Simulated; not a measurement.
# Cu2O (Cuprite) (Pn-3m): further runs, part 2 of 2

The steps go on from the part before.

## (3) Relaxation of cell and atoms, rPW86-PBE

input.yaml

```yaml
crystal:
  lattice:
    - [4.26, 0.0, 0.0]
    - [0.0, 4.26, 0.0]
    - [0.0, 0.0, 4.26]
  atoms:
    - { symbol: Cu, position: [0.75, 0.25, 0.75] }
    - { symbol: Cu, position: [0.75, 0.75, 0.25] }
    - { symbol: Cu, position: [0.25, 0.75, 0.75] }
    - { symbol: Cu, position: [0.25, 0.25, 0.25] }
    - { symbol: O, position: [0.5, 0.5, 0.5] }
    - { symbol: O, position: [0.0, 0.0, 0.0] }
hamiltonian:
  xc: { exchange: rpw86, correlation: pbe }
  pseudopotentials: { kind: paw }
kpoints:
  mp_grid: { grid: [6, 6, 6] }
scf:
  occupations: { method: fermi_dirac, width: 0.05 }
output:
  forces: true
  stress: true
relax:
  f_tol: 0.01
  max_steps: 40
  cell: { stress_tol: 0.05 }
```

Potentials or basis: built-in PAW.

Run with:

```sh
$ dft run input.yaml --threads 2 --pin off --max-ram 5120MiB --backend cpu --events-out ev --progress --plain --runs-dir out
```

Wall time 13 s (2 threads of AMD EPYC 7B13 (Zen 3), shared host); peak memory 0.47 GiB.

The run converged. Its results:

| Quantity | Value |
| --- | --- |
| Free energy | -27758.3726 eV |
| Relaxed volume | 13.76 Å³/atom |
| Relaxed cell | a = 4.355 Å, b = 4.355 Å, c = 4.355 Å, α = 90.00°, β = 90.00°, γ = 90.00° |
| Space group after relaxing (to 0.05 Å) | Pn-3m (No. 224) |
| Energy gained by relaxing | 20.6 meV/atom |
| Ionic steps | 7 |
| Pressure after relaxing | 0.0 GPa |

Step by step:
| step | energy change (eV) | largest force (eV/Å) | volume (Å³) |
| --- | --- | --- | --- |
| 1 | 0.0000 | 0.0000 | 77.31 |
| 2 | -0.0810 | 0.0000 | 79.69 |
| 3 | -0.1059 | 0.0000 | 82.10 |
| 4 | -0.1055 | 0.0000 | 82.35 |
| 5 | -0.1239 | 0.0000 | 82.35 |
| 6 | -0.1235 | 0.0000 | 82.57 |
| 7 | -0.1238 | 0.0000 | 82.57 |

Final structure:
```
Cu O
1.0
     4.35459    0.00000    0.00000
     0.00000    4.35459    0.00000
     0.00000    0.00000    4.35459
Cu O
4 2
Direct
  0.75000 0.25000 0.75000
  0.75000 0.75000 0.25000
  0.25000 0.75000 0.75000
  0.25000 0.25000 0.25000
  0.50000 0.50000 0.50000
  0.00000 0.00000 0.00000
```

Caveat: the plane-wave basis is chosen anew once the cell has moved, so the energies of steps on either side of that aren't comparable; the pressure holds a Pulay correction of +0.4 GPa for the finite cutoff; the run has no spin polarisation; the PAW data sets come from PBE, with cores solved anew for the run's functional, which leaves a small shift of forces and pressure.

## (4) Single point, PBE

Changes to input.yaml since step 3:

```diff
@@ -13,3 +13,3 @@
 hamiltonian:
-  xc: { exchange: rpw86, correlation: pbe }
+  xc: pbe
   pseudopotentials: { kind: paw }
@@ -19,2 +19,4 @@
   occupations: { method: fermi_dirac, width: 0.05 }
+basis:
+  ecutwfc: "800 eV"
 output:
@@ -22,5 +24,2 @@
   stress: true
-relax:
-  f_tol: 0.01
-  max_steps: 40
-  cell: { stress_tol: 0.05 }
+  eigenvalues: true
```

Potentials or basis: built-in PAW.

Run with:

```sh
$ dft run input.yaml --threads 2 --pin off --max-ram 5120MiB --backend cpu --events-out ev --progress --plain --runs-dir out
```

Log:

```text
Warning: RAYON_NUM_THREADS=2 ignored (pool sized by the plan → 2); use --threads N
Engine: dft, x86_64-unknown-linux-gnu
Pseudopotentials: kind: paw
Pseudopotential: Cu, paw, valence charge 19, recommended cutoff 420 eV (normal), Cu.paw
Pseudopotential: O, paw, valence charge 6, recommended cutoff 420 eV (normal), O.paw
Functional definition: PBE
  parameter kappa = 0.804
  parameter beta = 0.06672455060314922
  exchange = pbe_x(kappa = kappa, mu = beta*pi^2/3)
  correlation = pbe_c(beta = beta)
[... 51 lines left out ...]
  atom   4  Cu     0.00000000    -0.00000000    -0.00000000
  atom   5  O      0.00000000    -0.00000000     0.00000000
  atom   6  O      0.00000000    -0.00000000    -0.00000000
  max |Σ_I F_I| component: 3.47e-18 eV/Å
--- Stress (GPa, compression-positive) ---
        3.224525       0.000000       0.000000
        0.000000       3.224525       0.000000
        0.000000       0.000000       3.224525
  P = ⅓ Tr σ = 3.2245 GPa (32.245 kbar)
--- Band table (eV; the first three rows and the last of 20) ---
  k-point 0: bands = ["-101.0712", "-101.0697", "-101.0697", "-101.0697", "-58.6295", "-58.6153", "-58.6153", "-58.6153", "-58.3912", "-58.3912", "-58.3836", "-58.3836", "-58.3836", "-58.3802", "-58.3802", "-58.3802", "-9.2101", "-8.4589", "3.7033", "3.7033", "3.7033", "6.0976", "6.1471", "6.1471", "6.1471", "7.9734", "7.9734", "8.1020", "8.1020", "8.1020", "8.9853", "8.9853", "9.0988", "9.0988", "9.0988", "9.2394", "9.2394", "9.2394", "9.4414", "9.4414", "9.4414", "10.9966", "10.9966", "10.9966", "11.5313", "12.2098", "12.2098", "18.9091", "18.9091", "18.9091", "20.2726", "20.2726"]
  k-point 1: bands = ["-101.0711", "-101.0698", "-101.0697", "-101.0697", "-58.6285", "-58.6162", "-58.6153", "-58.6153", "-58.3907", "-58.3905", "-58.3841", "-58.3834", "-58.3834", "-58.3810", "-58.3804", "-58.3804", "-9.1592", "-8.5082", "3.7727", "3.8061", "3.8061", "5.5480", "5.8874", "5.8874", "6.5595", "8.0223", "8.1030", "8.1325", "8.2941", "8.2941", "8.9726", "9.0048", "9.0395", "9.1355", "9.1355", "9.1461", "9.2963", "9.2963", "9.3058", "9.4171", "9.4171", "10.1319", "10.9283", "10.9283", "11.7712", "12.6477", "13.1267", "18.4401", "18.7784", "18.7784", "18.9552", "19.6960"]
  k-point 2: bands = ["-101.0708", "-101.0701", "-101.0697", "-101.0697", "-58.6259", "-58.6188", "-58.6153", "-58.6153", "-58.3893", "-58.3885", "-58.3855", "-58.3830", "-58.3830", "-58.3830", "-58.3808", "-58.3808", "-9.0203", "-8.6440", "3.9904", "4.0822", "4.0822", "4.9149", "5.3749", "5.3749", "7.0147", "8.0061", "8.1726", "8.4076", "8.6154", "8.6154", "8.7859", "8.8586", "8.9431", "9.0587", "9.0864", "9.0864", "9.2127", "9.2585", "9.3425", "9.3425", "9.5910", "9.5910", "10.7454", "10.7454", "12.4232", "13.7287", "13.7326", "16.9905", "18.5174", "18.5174", "18.6346", "18.9396"]
  k-point 19: bands = ["-101.0702", "-101.0700", "-101.0700", "-101.0700", "-58.6300", "-58.6152", "-58.6152", "-58.6152", "-58.3905", "-58.3905", "-58.3905", "-58.3806", "-58.3806", "-58.3804", "-58.3804", "-58.3804", "-9.0302", "-8.5368", "3.7997", "3.7997", "3.7997", "5.2641", "5.2641", "5.2641", "7.7590", "7.7590", "7.7590", "8.4737", "8.4737", "8.7083", "8.7083", "8.7083", "9.0541", "9.0541", "9.0541", "9.2515", "9.2515", "9.2515", "9.3876", "9.3876", "10.0112", "10.4280", "10.4280", "10.4280", "13.4212", "13.4212", "13.4212", "15.8702", "15.8702", "15.8702", "18.0559", "18.6630"]
```

Wall time 4 s (2 threads of AMD EPYC 7B13 (Zen 3), shared host); peak memory 0.58 GiB.

Results:

| Property | Result |
| --- | --- |
| Free energy | -27632.9984 eV |
| Pressure | 3.2 GPa |
| Band gap on the k mesh | 0.53 eV, direct |

## (5) Summary

```tsv
task	level	U	cell	cutoff (eV)	hubbard projectors	double counting	gap on the mesh (eV)	pressure (GPa)	relaxed volume (Å³/atom)
relaxation of cell and atoms	PBE+U	Cu d U = 7 eV	relaxed	420	ortho-atomic (the default)	fll (the default)	0.80	0.0	13.85
relaxation of cell and atoms	rPW86-PBE	-	relaxed	420	-	-	-	0.0	13.76
single point	PBE	-	as given	800	-	-	0.53	3.2	-
```

Alike in all rows: potentials or basis built-in PAW; no spin polarisation; k mesh 6 × 6 × 6; smearing fermi-dirac 0.05 eV.

Caveats: the plane-wave basis is chosen anew once the cell has moved, so the energies of steps on either side of that aren't comparable (some runs); the run has no spin polarisation (some runs); the PAW data sets come from PBE, with cores solved anew for the run's functional, which leaves a small shift of forces and pressure (some runs).

Total energies depend on the potentials used, so only differences within one code and one set of settings carry meaning.

## (6) Comparison with measurements

Step 4. Against the measured gap of Cu2O, 2.17 eV (direct; quoted in “Importance of surface oxygen vacancies for ultrafast hot carrier relaxation and transport in Cu2O”, 2021, arxiv:2103.03167), the calculated 0.53 eV is off by -1.64 eV. So large a miss can be the level of theory's own, or it may mean another phase, state or a wrong row. The value is that of PBE on a finite k mesh, which can miss the band edges, without temperature or zero-point motion. Semilocal functionals fall short of measured gaps as a rule.
